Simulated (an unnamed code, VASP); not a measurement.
**CsH in VASP and in the unnamed code**

File INCAR:

```
PREC     = Accurate       # precision mode
ENCUT    = 520            # plane-wave cutoff, eV
EDIFF    = 1E-6           # SCF threshold, eV
ISMEAR   = 0              # smearing method
SIGMA    = 0.02           # smearing width, eV
LREAL    = F              # projectors in reciprocal space
LASPH    = T              # aspherical terms in the spheres
NELM     = 150            # most SCF steps
ALGO     = Fast           # electronic algorithm
ISIF     = 2              # what is computed and relaxed
LWAVE    = F              # write WAVECAR
LCHARG   = F              # write CHGCAR
LNONCOLLINEAR= T              # non-collinear magnetism
MAGMOM   = 0 0 0 0 0 0    # initial moments
LORBIT   = 11             # projections on sites
LSORBIT  = T              # spin-orbit coupling
GGA_COMPAT= F            
LORBMOM  = T            
GGA      = PE             # functional
NBANDS   = 22             # bands
```

The input KPOINTS:

```
regular mesh
0
Gamma
  8 8 8
```

File POSCAR:

```
CsH
1.0
    0.0000000000      3.2165043114      3.2165043114
    3.2165043114      0.0000000000      3.2165043114
    3.2165043114      3.2165043114      0.0000000000
Cs H
1 1
Direct
    0.0000000000      0.0000000000      0.0000000000
    0.5000000000      0.5000000000      0.5000000000
```

Input for the unnamed code:

```yaml
crystal:
  lattice:
    - [0.0, 3.2165043114, 3.2165043114]
    - [3.2165043114, 0.0, 3.2165043114]
    - [3.2165043114, 3.2165043114, 0.0]
  atoms:
    - { symbol: Cs, position: [0.0, 0.0, 0.0] }
    - { symbol: H, position: [0.5, 0.5, 0.5] }
basis:
  ecutwfc: 420
kpoints:
  mp_grid: { grid: [8, 8, 8] }
  band_path: { path: [VBM, CBM], npoints: 2 }
hamiltonian:
  xc: pbe
scf:
  occupations: { method: gaussian, width: 0.02 }
output:
  forces: false
  stress: false
  eigenvalues: true
magnetization:
  noncollinear: true
  spin_orbit: true
checkpoint:
  read: start.run
  write: ck
  compress: false
  write_wavefunctions: false
  write_every: 100000
```

Alike in both runs: task single point; functional PBE; k mesh 8 × 8 × 8; occupations gaussian, width 0.02 eV; non-collinear spin, spin-orbit coupling.

|  | VASP | unnamed code |
| --- | --- | --- |
| version | VASP 6.6.1 | unnamed code |
| potentials or method | VASP PAW PBE potentials, release 64 (Cs_sv, H) | plane waves, PAW |
| plane-wave cutoff (eV) | 520 | 420 |
| valence electrons in the cell | 10 | 10 |

The unnamed code gave:

| Quantity | Value |
| --- | --- |
| gap on the k mesh at the Fermi level (eV) | 2.36 |
| least direct gap on the mesh (eV) | 2.36 |
| net moment per atom (μB) | 0.00 |

What did VASP give for the same quantities?

gap on the k mesh at the Fermi level (eV): 2.33; least direct gap on the mesh (eV): 2.33; net moment per atom (μB): 0.00.

Cost of the runs:

- unnamed code: 7.3 s of wall time on 1 thread of an AMD EPYC 9R14 (Zen 4), started by `dft run input.yaml --threads 1 --pin off --max-ram 2560MiB --backend cpu --events-out ev --progress --plain --runs-dir out`.

Each run was timed once on a shared host, so it is rough. A time includes anything else that the run computed. The unnamed code was a development build. These times show the scale of the cost.
